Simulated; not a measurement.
Crystal: TiPd2.

```
Pd Ti
1.0
    -1.54623    1.70746    4.32556
     1.54623   -1.70746    4.32556
     1.54623    1.70746   -4.32556
Pd Ti
2 1
Direct
  0.34234 0.34234 0.00000
  0.65766 0.65766 0.00000
  0.00000 0.00000 0.00000
```

The cell comes from a database or a generator and needn't be the stable form of this composition.

Program: an electronic-structure code. Alike in all runs: potentials or basis all-electron LAPW, scalar-relativistic; no spin polarisation; cell as given; k mesh 11 × 11 × 11; smearing fermi-dirac 0.05 eV.

Q: Order these runs on this cell by their pressure, lowest first.
A. level PBEsol; cutoff (eV) 272; basis error allowed 0.001 eV/atom
B. level r2SCAN; cutoff (eV) 253; basis error allowed 0.002 eV/atom
C. level LDA; cutoff (eV) 252; basis error allowed 0.002 eV/atom

A: C (-9.4 GPa), A (-4.2 GPa), B (-0.5 GPa).

Not every run made on this cell is shown here.

Timing: 3 timed runs behind this (inputs of 3 atoms) took 70 s to 2.2 min of wall time each, on 2 threads of AMD EPYC 7R43 (Zen 3) or Intel Xeon Platinum 8259CL (Skylake/Cascade Lake). The hosts were shared, and the program was a development build.
